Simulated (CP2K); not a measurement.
MnSe, 2 atoms in the cell. The structure is cubic, space group Fm-3m (No. 225). The conventional cell has a = 5.469 Å, b = 5.469 Å, c = 5.469 Å, α = 90.00°, β = 90.00°, γ = 90.00°. Around Se (site symmetry m-3m) lie 6 Mn at 2.73 Å. Mn (site symmetry m-3m) is surrounded by 6 Se at 2.73 Å. The cell is a database's computed one.

- Program: CP2K 2026.2
- Task: single point
- Functional: PBE
- Potentials or basis: POTENTIAL_UZH Se GTH-PBE-q6; GTH_POTENTIALS Mn GTH-PBE-q15; DZVP-MOLOPT-PBE-GTH, DZVP-MOLOPT-SR-GTH basis
- Density cutoff: 6803 eV
- k mesh: 7 × 7 × 7
- Occupations: fermi-dirac, width 0.05 eV
- Spin: collinear spin, ferromagnetic start
- Starting moments: [0.0, 4.0] μB
- Fixed moment: 4 μB
- SCF solver: diagonalisation with k points
- Quickstep method: GPW
- EPS_DEFAULT: 1.0E-9
- EPS_SCF: 1.0E-6
- MAX_SCF: 150
- SCF_GUESS: ATOMIC
- k points reduced by the point group: yes
- Mesh centred on Gamma: yes
- CHOLESKY: OFF
- EPS_EIGVAL: 1.0E-7
- MIXING METHOD: PULAY_MIXING
- MIXING ALPHA: 0.4
- NBUFFER: 6
- NGRIDS: 5
- Basis sets: Se DZVP-MOLOPT-PBE-GTH-q6, Mn DZVP-MOLOPT-SR-GTH-q15
- Potentials: Se GTH-PBE-q6 of POTENTIAL_UZH, Mn GTH-PBE-q15 of GTH_POTENTIALS
- MULTIPLICITY of the start: 6
- ADDED_MOS: [13, 18]
- REL_CUTOFF (Ry): 60 Ry
- MIXING BETA (1/bohr): 1.5 1/bohr
- CUTOFF of the grids: 500 Ry

Potentials or basis: POTENTIAL_UZH Se GTH-PBE-q6; GTH_POTENTIALS Mn GTH-PBE-q15; DZVP-MOLOPT-PBE-GTH, DZVP-MOLOPT-SR-GTH basis.

Command:

```sh
$ OMP_NUM_THREADS=1 cp2k.psmp -i mnse_scf.inp -o mnse_scf.out
```

Hardware: 1 thread of Intel(R) Xeon(R) 6975P-C (Granite Rapids), on a shared host.

Q: Estimate the wall time of this run.

A: Run time: 42 s on 1 thread of Intel(R) Xeon(R) 6975P-C (Granite Rapids), with other jobs on the host, peak memory 0.35 GiB. Counts: scf iterations 18, k points 20, basis 39, bands 26, force evaluations 1.
